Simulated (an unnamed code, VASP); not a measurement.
# BAs in two plane-wave programs

Wanted: the spread between two codes on one cell, functional and k mesh. The cell is taken from a series of runs on this material, whose earlier steps may have relaxed, scaled, displaced or heated it; both programs get it as it stands.

Main program and level: unnamed code; plane waves, with VASP 6.6.1 beside it; LDA.

## Step 1: The structure

The structure is trigonal, space group R3m (No. 160). Conventional cell: a = 3.310 Å, b = 3.310 Å, c = 8.324 Å, α = 90.00°, β = 90.00°, γ = 120.00°. Nearest to B lie 4 As at 2.04 to 2.07 Å. Nearest to As lie 4 B at 2.04 to 2.07 Å. Farther neighbours are not listed.

Structure file:

```
B As
1.0
    -1.65515   -0.95560    2.77455
     1.65515   -0.95560    2.77455
     0.00000    1.91120    2.77455
B As
1 1
Cartesian
  0.0000 0.0000 8.3171
  0.0000 0.0000 6.2493
```

## Step 2: VASP: single point, LDA, pair 1

A single point takes one fixed geometry, so differences don't come from the geometry; what else differs is listed under the comparison.

Lines of VASP's logs that name or quote its potential files are left out.

The input, INCAR:

```
SYSTEM = BAs
PREC = Accurate
ENCUT = 500
EDIFF = 1E-06
NELM = 120
ISMEAR = -1
SIGMA = 0.02
LREAL = .FALSE.
ALGO = Normal
GGA = PW92
NBANDS = 10
LORBIT = 11
LWAVE = .FALSE.
LCHARG = .FALSE.
ISIF = 2
LASPH = .TRUE.
GGA_COMPAT = .FALSE.
EFERMI = MIDGAP
```

The input, POSCAR:

```
BAs
1.0
   -1.6551460560     -0.9555990210      2.7745502534
    1.6551460560     -0.9555990210      2.7745502534
    0.0000000000      1.9111980419      2.7745502534
B As
1 1
Direct
    0.9992117161      0.9992117161      0.9992117161
    0.7507882839      0.7507882839      0.7507882839
```

The input, KPOINTS:

```
Automatic mesh
0
Gamma
8 8 8
0 0 0
```

Potentials, in the order of the species: B and As (LDA family, release 64).

Run with:

```
$ mpirun -np 1 vasp_std
```

Numbers of over 12 decimals in the logs are rounded to 6 here.

Log:

```text
[banner, memory and clock lines left out]
running    1 mpi-ranks, on    1 nodes
 distrk:  each k-point on    1 cores,    1 groups
 distr:  one band on    1 cores,    1 groups

 POSCAR found type information on POSCAR B As
 POSCAR found :  2 types and       2 ions
|                                                                             |
|               ----> ADVICE to this user running VASP <----                  |
|                                                                             |
|     You enforced a specific xc type in the INCAR file but a different       |
|     [... a line on the potential file left out ...]
|     I HOPE YOU KNOW WHAT YOU ARE DOING!                                     |
|                                                                             |

 LDA part: xc-table for (Slater(with rela. corr.)+PW92), standard interpolation
 POSCAR, INCAR and KPOINTS ok, starting setup
 FFT: planning ... GRIDC
 FFT: planning ... GRID_SOFT
 FFT: planning ... GRID
 WAVECAR not read
 entering main loop
       N       E                     dE             d eps       ncg     rms          rms(c)
DAV:   1     0.103688343885E+02    0.10369E+02   -0.38282E+03  1316   0.688E+02
DAV:   2    -0.130879947441E+02   -0.23457E+02   -0.22234E+02  1812   0.107E+02
DAV:   3    -0.137101734632E+02   -0.62218E+00   -0.62097E+00  1562   0.171E+01
DAV:   4    -0.137118523290E+02   -0.16789E-02   -0.16788E-02  1550   0.966E-01
DAV:   5    -0.137118552485E+02   -0.29195E-05   -0.29195E-05  1520   0.401E-02    0.527E+00
DAV:   6    -0.130152424307E+02    0.69661E+00   -0.18675E+00  1410   0.604E+00    0.249E+00
DAV:   7    -0.129255616970E+02    0.89681E-01   -0.22422E-01  1560   0.254E+00    0.909E-01
DAV:   8    -0.129118460663E+02    0.13716E-01   -0.25741E-02  1434   0.899E-01    0.106E-01
DAV:   9    -0.129118710521E+02   -0.24986E-04   -0.75484E-04  1480   0.185E-01    0.599E-02
DAV:  10    -0.129118764200E+02   -0.53679E-05   -0.85543E-05  1426   0.563E-02    0.137E-02
DAV:  11    -0.129118778299E+02   -0.14099E-05   -0.19078E-06  1522   0.997E-03    0.128E-02
DAV:  12    -0.129118776983E+02    0.13161E-06   -0.63400E-07   820   0.375E-03
   1 F= -.12911878E+02 E0= -.12911878E+02  d E =-.168698E-12
```

Parts of OUTCAR (step 2):

```text
ion  position               nearest neighbor table
   1  0.999  0.999  0.999-   2 2.04   2 2.04   2 2.04   2 2.07
   2  0.751  0.751  0.751-   1 2.04   1 2.04   1 2.04   1 2.07

  LATTYP: Found a trigonal (rhomboedric) cell.
 ALAT       =     3.3690958823
 COS(alpha) =     0.5173015538

 Subroutine GETGRP returns: Found  6 space group operations
 (whereof  6 operations were pure point group operations)

The static configuration has the point symmetry C_3v.

 Found     65 irreducible k-points:

   k-points           NKPTS =     65   k-points in BZ     NKDIM =     65   number of bands    NBANDS=     10

   dimension x,y,z NGX =    28 NGY =   28 NGZ =   28
   dimension x,y,z NGXF=    56 NGYF=   56 NGZF=   56

   ENCUT  =  500.0 eV  36.75 Ry    6.06 a.u.   6.14  6.14  6.14*2*pi/ulx,y,z

   NELECT =       8.0000    total number of electrons

 k-points in reciprocal lattice and weights: Automatic mesh
   0.00000000  0.00000000  0.00000000       0.002
   0.12500000  0.00000000 -0.00000000       0.012
   0.25000000  0.00000000 -0.00000000       0.012
   0.37500000  0.00000000  0.00000000       0.012
   0.50000000  0.00000000 -0.00000000       0.006
   0.12500000  0.12500000 -0.00000000       0.012
   0.25000000  0.12500000  0.00000000       0.023
   0.37500000  0.12500000 -0.00000000       0.023
   0.50000000  0.12500000  0.00000000       0.023
[...]
-0.37500000  0.50000000  0.37500000       0.012
   0.50000000  0.50000000  0.50000000       0.002

 average (electrostatic) potential at core
       1 -31.5106       2 -51.6414

 E-fermi :   7.1387

 k-point     1 :       0.0000    0.0000    0.0000
  band No.  band energies     occupation
      1      -9.1399      2.00000
      2       6.3928      2.00000
      3       6.6322      2.00000
      4       6.6322      2.00000
      5       9.5092      0.00000
      6       9.9911      0.00000
      7       9.9911      0.00000
      8      11.7616      0.00000
      9      16.1071      0.00000
    ...

 k-point     2 :       0.1250    0.0000   -0.0000
  band No.  band energies     occupation
      1      -8.8725      2.00000
      2       4.6475      2.00000
      3       5.9603      2.00000
      4       6.1568      2.00000
      5       9.8888      0.00000
      6      10.3206      0.00000
      7      10.5894      0.00000
      8      12.9339      0.00000
      9      17.1089      0.00000
    ...

 k-point     3 :       0.2500    0.0000   -0.0000
  band No.  band energies     occupation
      1      -8.0915      2.00000
      2       1.5929      2.00000
      3       5.2386      2.00000
      4       5.3909      2.00000
      5       9.6713      0.00000
      6      11.0964      0.00000
      7      11.3641      0.00000
      8      14.6269      0.00000
      9      17.5413      0.00000
    ...

  Total        0.7582011      0.7582011     -0.6166972      0.0000000      0.0000000      0.0000000
  in kB       46.1359159     46.1359159    -37.5255179      0.0000000      0.0000000      0.0000000
  external PRESSURE =      18.2487713 kB  Pullay stress =       0.0000000 kB

  energy-cutoff  :      500.00
  volume of cell :       26.33
      direct lattice vectors                 reciprocal lattice vectors
    -1.655146056 -0.955599021  2.774550253    -0.302088144 -0.174410671  0.120139591
     1.655146056 -0.955599021  2.774550253     0.302088144 -0.174410671  0.120139591
     0.000000000  1.911198042  2.774550253     0.000000000  0.348821342  0.120139591

 POSITION                                       TOTAL-FORCE (eV/Angst)
 -----------------------------------------------------------------------------------
      0.00000     -0.00000      8.31709         0.000000      0.000000     -0.006478
      0.00000     -0.00000      6.24930         0.000000     -0.000000      0.006478
 -----------------------------------------------------------------------------------
    total drift:                                0.000000      0.000000      0.000021

  FREE ENERGIE OF THE ION-ELECTRON SYSTEM (eV)
  ---------------------------------------------------
  free  energy   TOTEN  =       -12.9118776983 eV

  energy  without entropy=      -12.9118776983  energy(sigma->0) =      -12.91187770

 total charge
# of ion       s       p       d       tot
------------------------------------------
    1        0.655   1.219   0.000   1.875
    2        1.178   1.704   0.093   2.975
--------------------------------------------------
tot          1.833   2.923   0.093   4.850

[... 3 further parts left out ...]
```

The run ends at a pressure of 1.82 GPa, with forces up to 0.0065 eV/Å.

## Step 3: unnamed code: single point, LDA, pair 1

The unnamed code runs on its default PAW (the set named soft_2) files.

The same cell, functional (in two slightly different forms), mesh and smearing now go to the unnamed code, which takes its cutoff from its data sets.

The input, input.yaml:

```yaml
crystal:
  lattice:
    - [-1.655146056, -0.955599021, 2.7745502534]
    - [1.655146056, -0.955599021, 2.7745502534]
    - [0.0, 1.9111980419, 2.7745502534]
  atoms:
    - { symbol: B, position: [-0.0007882839, -0.0007882839, -0.0007882839] }
    - { symbol: As, position: [0.7507882839, 0.7507882839, 0.7507882839] }
kpoints:
  mp_grid: { grid: [8, 8, 8] }
hamiltonian:
  xc: lda
scf:
  occupations: { method: fermi_dirac, width: 0.02 }
  n_extra_bands: 4
output:
  eigenvalues: true
  forces: true
  stress: true
```

Run with:

```
$ dft run input.yaml --threads 8 --pin off --max-ram 18432MiB --backend cpu --events-out ev --progress --plain --runs-dir out
```

Log:

```text
scf.n_extra_bands = 4 over 9 filled bands (N_el = 18.0): the run solves 13 bands
Engine: dft, aarch64-unknown-linux-gnu
Pseudopotentials: kind: paw
Pseudopotential: B, paw, valence charge 3, recommended cutoff 420 eV (normal), B.paw
Pseudopotential: As, paw, valence charge 15, recommended cutoff 420 eV (normal), As.paw
Functional definition: SPW92
  exchange = slater_x
  correlation = pw_c
Crystal: 2 atoms, lattice volume = 26.330 Å³
Basis set: ecut = 420 eV, 531 PW (Γ)
Bands: 13, of which v1, the nominal top of the filled ones, is band 9 counted from 1 (8 counted from 0)
Symmetry: 6 space group operations
Space group: R3m (ITA 160), of the structure as read, at distance tolerance 3.0e-5 Å
k-points: 65 of 512 (time reversal used)
Non-local potential: B, projectors of the file, l = 0: 2, l = 1: 2, l = 2: 1
Non-local potential: As, projectors of the file, l = 0: 2, l = 1: 2, l = 2: 3, l = 3: 1
PAW form: soft (Blöchl's): semilocal exchange-correlation on the pseudo side does not see the compensation charge
PAW frozen core: B, regenerated for the run's functional, and the local potential with it (the file was generated under x = pbe(κ = 0.804, μ = 0.219515), c = pbe(β = 0.066725))
PAW frozen core: As, regenerated for the run's functional, and the local potential with it (the file was generated under x = pbe(κ = 0.804, μ = 0.219515), c = pbe(β = 0.066725))
PAW one-centre angular grid: B, 110 points (default); XC on 64 Gauss nodes
PAW one-centre angular grid: As, 590 points (default); XC on 64 Gauss nodes
Initial density: superposition of atomic densities (neutral atoms: chi_scale 0, normalization atom), corrected by the library's trained network
Initial wavefunctions: pseudopotential atomic-orbital guess
Functional: x = slater, c = lda
SCF iter   1: F=—  HF=-4923.518788 eV  |F-HF|=—  |Δ(HF+E_count)|=         —  Δρ=7.27e-3  dr2=1.35e-2  ethr=1.77e-3  ⟨swp⟩=6.0  Hψ=4682  notcnv=0
preconditioner: auto → none  [insulator: Δε(μ)=1.013 eV  Ē_g=12.624 eV  σ=0.020 eV  W_gap=1.00  n_scr=8 (ndim 8)  ℏωp=20.5 eV  f_vac=0.000  D(μ)=0.00/eV (n_scr^D=0)  ε∞_Penn≈3.6]
SCF iter   2: F=—  HF=-4923.514485 eV  |F-HF|=—  |Δ(HF+E_count)|=   4.30e-3  Δρ=2.14e-3  dr2=6.37e-4  ethr=7.52e-5  ⟨swp⟩=2.0  Hψ=1651  notcnv=0
SCF iter   3: F=—  HF=-4923.514179 eV  |F-HF|=—  |Δ(HF+E_count)|=   3.06e-4  Δρ=1.03e-3  dr2=1.17e-4  ethr=3.54e-6  ⟨swp⟩=2.0  Hψ=1689  notcnv=0
SCF iter   4: F=—  HF=-4923.514157 eV  |F-HF|=—  |Δ(HF+E_count)|=   2.15e-5  Δρ=4.27e-4  dr2=1.88e-5  ethr=6.50e-7  ⟨swp⟩=1.0  Hψ=845  notcnv=0
SCF iter   5: F=—  HF=-4923.514152 eV  |F-HF|=—  |Δ(HF+E_count)|=   5.29e-6  Δρ=9.39e-5  dr2=9.39e-7  ethr=1.04e-7  ⟨swp⟩=2.3  Hψ=1330  notcnv=0
SCF iter   6: F=-4923.514152 eV  HF=-4923.514152 eV  |F-HF|=1.57e-9  |Δ(HF+E_count)|=   1.44e-7  Δρ=9.03e-6  dr2=7.75e-9  ethr=5.56e-10  ⟨swp⟩=4.8  Hψ=3506  notcnv=0
SCF 1 converged in 6 iterations: F = -4923.514152 eV  dr2 = 7.75e-9
  greatest PAW one-centre occupation: 0.999 electrons in one spin orbital (limit 2), on the As atom at site 1 (counted from 0), in its partial waves of l = 2
SCF converged after 6 iterations
Free energy (F): -4923.514152 eV
Harris-Foulkes:  -4923.514152 eV  (|F-HF|=1.57e-9)
Internal energy: -4923.514152 eV  (E = F + TS)
E sigma→0 (E₀):  -4923.514152 eV
Fermi energy:    11.973237 eV
--- Per-component energies (eV) ---
  E_band       = -207.835422
  E_kinetic    = 154.174523
  E_local      = -1672.990802  (includes V_loc(G=0)·N_el)
  E_nonlocal   = -651.898053
  E_hartree    = 930.173416
  E_xc         = -111.646798
  E_vxc        = -118.647631  (∫ρ·V_xc dr)
  E_paw        = -1827.874391  (= ΣΔE_a)
  E_vpaw       = 221.180604  (= ΣTr[D̂ρ^β])
  E_aug_tail   = 0.000006  (compensation charges beyond the density's cutoff)
  E_ewald      = -1745.573117
  E_core_change = 2.121064  (= ΣΔE_core)
  E_smearing   = -0.000000  (= −TS)
  E_closure    = 0.000000  (closes the sum)
  Σ components = -4923.514152   (vs F -4923.514152, Δ=0.00e0)
--- Forces (eV/Å), atoms counted from 1 ---
  atom   1  B      0.00000000    -0.00000000     0.00091855
  atom   2  As    -0.00000000     0.00000000    -0.00091561
  max |Σ_I F_I| component: 2.94e-6 eV/Å
--- Stress (GPa, compression-positive) ---
        3.749985      -0.000000       0.000000
       -0.000000       3.749985       0.000000
        0.000000       0.000000      -4.558743
  P = ⅓ Tr σ = 0.9804 GPa (9.804 kbar)
--- Band table (eV; the first three rows and the last of 65) ---
  k-point 0: bands = [... 5 lower, -4.3119, 11.2367, 11.4758, 11.4758, 14.3536, 14.8359, 14.8359, 16.5605]
  k-point 1: bands = [... 5 lower, -4.0446, 9.4889, 10.8049, 11.0009, 14.7238, 15.1648, 15.4348, 17.7556]
  k-point 2: bands = [... 5 lower, -3.2643, 6.4368, 10.0840, 10.2360, 14.4983, 15.9456, 16.2133, 19.4738]
  k-point 64: bands = [... 5 lower, -1.5256, 2.3734, 9.7078, 9.7078, 14.6356, 16.3561, 16.3561, 20.3350]
```

Elapsed: 0.43 s, on 8 threads of Arm Neoverse V2, shared host; peak memory 0.31 GiB.

The run ends at a pressure of 0.98 GPa, with forces up to 9.2e-4 eV/Å.

## Step 4: Side by side

Known differences besides the potentials themselves: the data sets hold 18 valence electrons in the unnamed code (on its default PAW (the set named soft_2) files) and 8 in VASP; the cutoff is 420 eV in the unnamed code and 500 eV in VASP; VASP's log shows a relativistic correction to its local exchange, the unnamed code's none. Total energies have different zeros and are not compared.

Compared:

| quantity | unnamed code | VASP | difference |
| --- | --- | --- | --- |
| pressure (GPa) | 0.98 | 1.82 | -0.84 |
| gap on the k mesh (eV) | 1.017 | 1.013 | +0.004 |

The largest component of a force difference here is 7 meV/Å. A gap on the mesh is an upper bound, since the band edges may lie between its points.

## Step 5: unnamed code: single point, LDA, pair 2

A single point takes one fixed geometry, so differences don't come from the geometry; what else differs is listed under the comparison. The cell compared in this pair holds 26.70 Å³, against 26.33 Å³ for the pair before.

The cell is taken from a series of runs on this material, whose earlier steps may have relaxed, scaled, displaced or heated it; both programs get it as it stands.

input.yaml, the sections that differ from step 3:

```yaml
crystal:
  lattice:
    - [-1.655146056, -0.955599021, 2.8131622848]
    - [1.655146056, -0.955599021, 2.8131622848]
    - [0.0, 1.9111980419, 2.8131622848]
  atoms:
    - { symbol: B, position: [-0.0010812584, -0.0010812584, -0.0010812584] }
    - { symbol: As, position: [0.7510812584, 0.7510812584, 0.7510812584] }
# kpoints, hamiltonian, scf, output: as in step 3
```

Log:

```text
[...]
Crystal: 2 atoms, lattice volume = 26.697 Å³
Basis set: ecut = 420 eV, 531 PW (Γ)
Bands: 13, of which v1, the nominal top of the filled ones, is band 9 counted from 1 (8 counted from 0)
Symmetry: 6 space group operations
[...]
k-points: 65 of 512 (time reversal used)
[...]
--- Band table (eV; the first three rows and the last of 65) ---
  k-point 0: bands = [... 5 lower, -4.4106, 10.9372, 11.2860, 11.2860, 13.8818, 14.6720, 14.6720, 16.2470]
  k-point 1: bands = [... 5 lower, -4.1445, 9.3173, 10.5203, 10.8083, 14.2826, 14.9046, 15.2646, 17.4689]
  k-point 2: bands = [... 5 lower, -3.3677, 6.2909, 9.8152, 10.0359, 14.1281, 15.6081, 16.0250, 19.1706]
  k-point 64: bands = [... 5 lower, -1.7700, 2.2463, 9.6005, 9.6005, 14.5091, 16.1855, 16.1855, 20.1403]
[key lines of the parts left out:]
SCF converged after 6 iterations
Free energy (F): -4923.498350 eV
Fermi energy:    11.756686 eV
P = ⅓ Tr σ = -0.9484 GPa (-9.484 kbar)
```

It took 0.44 s on 8 threads of Arm Neoverse V2, shared host; peak memory 0.32 GiB.

The run ends at a pressure of -0.95 GPa, with forces up to 0.0017 eV/Å.

## Step 6: VASP: single point, LDA, pair 2

The same cell, functional (in two slightly different forms), mesh and smearing now go to VASP, with its own data sets.

INCAR is that of step 2.

The input, POSCAR:

```
BAs
1.0
   -1.6551460560     -0.9555990210      2.8131622848
    1.6551460560     -0.9555990210      2.8131622848
    0.0000000000      1.9111980419      2.8131622848
B As
1 1
Direct
    0.9989187416      0.9989187416      0.9989187416
    0.7510812584      0.7510812584      0.7510812584
```

KPOINTS is that of step 2.

Run with:

```
$ mpirun -np 1 vasp_std
```

Log:

```text
[banner, memory and clock lines left out]
running    1 mpi-ranks, on    1 nodes
[...]
[... a notice as in an earlier step ...]

 LDA part: xc-table for (Slater(with rela. corr.)+PW92), standard interpolation
 POSCAR, INCAR and KPOINTS ok, starting setup
[...]
entering main loop
       N       E                     dE             d eps       ncg     rms          rms(c)
DAV:   1     0.115558511550E+02    0.11556E+02   -0.37737E+03  1300   0.683E+02
DAV:   2    -0.130325244123E+02   -0.24588E+02   -0.23126E+02  1814   0.108E+02
DAV:   3    -0.136665969490E+02   -0.63407E+00   -0.63277E+00  1534   0.174E+01
DAV:   4    -0.136683307762E+02   -0.17338E-02   -0.17337E-02  1562   0.102E+00
[...]
DAV:  10    -0.128979651567E+02   -0.44043E-05   -0.86534E-05  1428   0.569E-02    0.127E-02
DAV:  11    -0.128979665346E+02   -0.13779E-05   -0.19516E-06  1534   0.104E-02    0.118E-02
DAV:  12    -0.128979664480E+02    0.86667E-07   -0.53334E-07   838   0.358E-03
   1 F= -.12897966E+02 E0= -.12897966E+02  d E =-.680416E-12
```

Hardware: 1 MPI rank of AMD EPYC 9R45 (Zen 5), shared host.

Parts of OUTCAR (step 6):

```text
  Total        0.6659695      0.6659695     -1.4105165      0.0000000      0.0000000      0.0000000
  in kB       39.9674875     39.9674875    -84.6507263      0.0000000      0.0000000      0.0000000
  external PRESSURE =      -1.5719171 kB  Pullay stress =       0.0000000 kB

 POSITION                                       TOTAL-FORCE (eV/Angst)
 -----------------------------------------------------------------------------------
      0.00000     -0.00000      8.43036         0.000000      0.000000     -0.009425
      0.00000     -0.00000      6.33874         0.000000     -0.000000      0.009425
 -----------------------------------------------------------------------------------
    total drift:                               -0.000000      0.000000      0.000057

  FREE ENERGIE OF THE ION-ELECTRON SYSTEM (eV)
  ---------------------------------------------------
  free  energy   TOTEN  =       -12.8979664480 eV

  energy  without entropy=      -12.8979664480  energy(sigma->0) =      -12.89796645

[... 1 part as in an earlier step ...]

[... 2 further parts left out ...]
[key lines of the parts left out:]
E-fermi :   6.9911
```

The run ends at a pressure of -0.16 GPa, with forces up to 0.0094 eV/Å.

## Step 7: Side by side

What differs besides the data sets and the points named for the pairs above, as far as they apply: the data sets hold 18 valence electrons in the unnamed code (on its default PAW (the set named soft_2) files) and 8 in VASP. Total energies have different zeros and are not compared.

Compared:

| quantity | unnamed code | VASP | difference |
| --- | --- | --- | --- |
| pressure (GPa) | -0.95 | -0.16 | -0.79 |
| gap on the k mesh (eV) | 0.971 | 0.966 | +0.005 |

The largest component of a force difference here is 11 meV/Å. A gap on the mesh is an upper bound, since the band edges may lie between its points.

(Part 1 of 2 ends here.)

[Lines on the potential files, build, host, timing and source positions are cut from VASP's logs without a mark.]

[Logs are printed without paths, hosts, clocks, repeated set-up lines and the standing remarks that a program may print on its own settings, such as how far it seeks lower states.]

[Hosts, paths, dates, database ids (printed as entryN), source tags and the programs' standing remarks are cut or masked in the printed files.]

[VASP runs that did not converge can be left out without a line of their own.]
